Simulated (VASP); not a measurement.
**BaO2: relaxation of cell and atoms with PBEsol**

The system is BaO2.

```xyz
3
Lattice="-1.8868 1.8868 3.3771 1.8868 -1.8868 3.3771 1.8868 1.8868 -3.3771" Properties=species:S:1:pos:R:3 pbc="T T T"
Ba    0.0000    0.0000    0.0000
O     0.0000    0.0000    2.6425
O     0.0000    0.0000    4.1118
```

The cell isn't the ideal one: cell and atoms relaxed tightly for response.

```
Program                : VASP 6.6.1
Task                   : relaxation of cell and atoms
Functional             : PBEsol
Potentials or basis    : VASP PAW PBE potentials, release 64 (Ba_sv, O)
Cutoff                 : 600 eV
k mesh                 : 10 × 10 × 10
Occupations            : gaussian, width 0.01 eV
Spin                   : no spin polarisation
Dipole correction      : no
Further INCAR settings : ALGO = Normal; EDIFF = 1e-07; IBRION = 2; EDIFFG = -0.001; NSW = 80; ISIF = 3
```

| Quantity | Value |
| --- | --- |
| Relaxed volume | 16.44 Å³/atom |
| Relaxed cell | a = 4.342 Å, b = 4.342 Å, c = 4.342 Å, α = 128.04°, β = 128.04°, γ = 76.57° |
| Space group after relaxing (to 0.05 Å) | I4/mmm (No. 139) |
| Energy gained by relaxing | 3.0 meV/atom |
| Ionic steps | 14 |
| Pressure after relaxing | 0.0 GPa |
| Band gap on the k mesh | 2.00 eV, direct |

Step by step:
```
step  energy change (eV)  largest force (eV/Å)  pressure (GPa)  volume (Å³)
   1              0.0000                0.2415            2.38        48.09
   2              0.0030                0.6948           -1.53        49.77
   3             -0.0068                0.2080            0.53        48.84
   4             -0.0086                0.0658           -0.21        49.49
   5             -0.0089                0.0111           -0.01        49.31
   6             -0.0089                0.0007            0.02        49.31
   7             -0.0089                0.0094            0.04        49.30
   8             -0.0089                0.0190           -0.03        49.33
   9             -0.0089                0.0024            0.01        49.31
  10             -0.0089                0.0021            0.01        49.31
  11             -0.0089                0.0037            0.03        49.31
  12             -0.0089                0.0017            0.01        49.31
  13             -0.0089                0.0019            0.01        49.31
  14             -0.0089                0.0001            0.00        49.32
```

Final structure:
```
Ba O
1.0
    -1.90208    1.90208    3.40800
     1.90208   -1.90208    3.40800
     1.90208    1.90208   -3.40800
Ba O
1 2
Cartesian
  1.9021 1.9021 -3.4080
  0.0000 0.0000 2.6671
  0.0000 0.0000 4.1489
```

Levels at points of the mesh, in eV from the valence-band top:
| k point | band 7 | band 8 | band 9 | band 10 | band 11 | band 12 | band 13 | band 14 | band 15 |
| --- | --- | --- | --- | --- | --- | --- | --- | --- | --- |
| (0.00, 0.00, 0.00) | -6.37 | -3.51 | -3.51 | -1.18 | -1.18 | 3.16 | 4.47 | 5.09 | 7.06 |
| (0.50, 0.00, 0.00) | -4.98 | -4.80 | -4.65 | -0.45 | -0.32 | 3.01 | 4.88 | 5.90 | 7.11 |
| (0.50, 0.50, 0.00) | -5.76 | -3.23 | -3.15 | -2.33 | -0.26 | 4.81 | 6.26 | 6.47 | 7.88 |
| (0.50, 0.50, 0.50) | -5.37 | -3.50 | -3.50 | 0.00 | 0.00 | 2.00 | 4.28 | 5.76 | 7.90 |

Wall time 10 min on 1 thread of Intel(R) Xeon(R) Platinum 8488C (Sapphire Rapids) (shared host), peak memory 0.27 GiB.

Caveat: the PAW data sets were made with another functional, which shifts forces and pressure a little; spin-orbit coupling is left out, which moves the levels of the heavy elements. Zero-point motion and thermal expansion aren't in these numbers.
